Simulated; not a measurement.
**Computed properties of BaO2 (I4/mmm)**

All numbers come from an electronic-structure code. Non-magnetic throughout; all numbers are computed.

The cell is BaO2 (I4/mmm) from a database structure; cell and atoms were relaxed with r2SCAN. The symmetry is I4/mmm (No. 139, tetragonal); conventional cell a = 3.810 Å, c = 6.856 Å, 16.59 Å³ an atom. Ba is surrounded by 10 O at 2.69–2.79 Å; O is surrounded by 1 O at 1.48 Å and 5 Ba at 2.69–2.79 Å.

```
CELL_PARAMETERS angstrom
-1.90521 1.90521 3.42808
1.90521 -1.90521 3.42808
1.90521 1.90521 -3.42808
ATOMIC_POSITIONS crystal
Ba 0.00000 0.00000 0.00000
O 0.39205 0.39205 0.00000
O 0.60795 0.60795 0.00000
```

Band edges at fixed r2SCAN geometry:
```csv
level,k mesh,gap (eV),kind,edges,least direct gap (eV),rough cost
LDA,10×10×10,2.06,direct,M,2.06,9 core-seconds
PBE,10×10×10,2.27,direct,M,2.27,12 core-seconds
PBE+SOC,10×10×10,2.26,direct,M,2.26,70 core-seconds
r2SCAN,10×10×10,2.69,direct,M,2.69,30 core-seconds
r2SCANh,6×6×6,3.55,direct,M,3.55,6 core-minutes
HSE06,6×6×6,3.82,direct,M,3.82,5 core-minutes
HSE06+SOC,6×6×6,3.80,direct,M,3.80,23 core-minutes
DDH-PBE0,6×6×6,4.86,direct,M,4.86,6 core-minutes
PBE0,6×6×6,4.57,direct,M,4.57,5 core-minutes
r2SCAN0,6×6×6,4.85,direct,M,4.85,6 core-minutes
"G0W0@PBE (148 empty bands, 120 eV, 6×6×6)",6×6×6,3.79,–,M (mesh),–,10 core-minutes
```
PBE: smearing of 0.02 eV; the others have fixed occupations.
Wave cutoffs: 420 eV, 500 eV (r2SCAN, r2SCANh, r2SCAN0).
The G0W0 gap is PBE's gap over the path plus the quasiparticle shift read on the mesh. No extrapolation in bands, cutoff or mesh was made for G0W0.
Costs come from shared machines and give only the order; PBE's includes the band path. The runs had 2 threads of Arm Neoverse N1, with other jobs on the host.

The HSE06 gap is direct at M: 3.82 eV. Spin-orbit coupling changes the PBE gap by -0.01 eV, to 2.26 eV. Spin-orbit coupling changes the HSE06 gap by -0.01 eV, to 3.80 eV.

Set against the finite-basis gap of 3.79 eV from G0W0@PBE (148 empty bands, 120 eV, 6×6×6), the closest functional is HSE06, which differs by +0.03 eV, at about 9 times r2SCAN's cost; G0W0 itself took about 20 times r2SCAN's cost. The others: r2SCANh -0.24, PBE0 +0.78, r2SCAN0 +1.06, DDH-PBE0 +1.07, r2SCAN -1.10, PBE -1.52, LDA -1.73 eV. The yardstick's own error is a tenth of an eV or more. r2SCAN covers 27 % of the step from PBE to HSE06, while HSE06 needs about 9 times r2SCAN's cost (on a coarser mesh). Spin-orbit coupling moves the least or the direct gap by up to 0.01 eV, so it can be left out where a tenth of an eV counts. Among these functionals the gap stays direct.

r2SCAN (ground state on 8×8×8): ε∞: 3.27 along x and y, 3.53 along z. Born charges, averaged over directions: Ba +2.85, O -1.43 e. PBE (ground state on 8×8×8): The clamped-ion dielectric constant comes out as 3.49 along x and y, 3.70 along z. Born charges, averaged over directions: Ba +2.90, O -1.45 e.

On the PBEsol cell (a = 3.774 Å, c = 6.755 Å), with PBEsol: All optical modes at Γ are real, from 161 to 916 cm⁻¹ without the longitudinal term; this says nothing of other wave vectors. The long-range field leaves the highest mode where it is. The clamped-ion dielectric constant comes out as 3.59 along x and y, 3.85 along z. With the ions relaxed, ε⁰ is 16.8 along x and y, 14.9 along z. Born charges, averaged over directions: Ba +2.92, O -1.46 e.

Only the levels marked +SOC include spin-orbit coupling.

The meshes of the hybrids are coarse, so their gaps aren't converged to the digits shown.
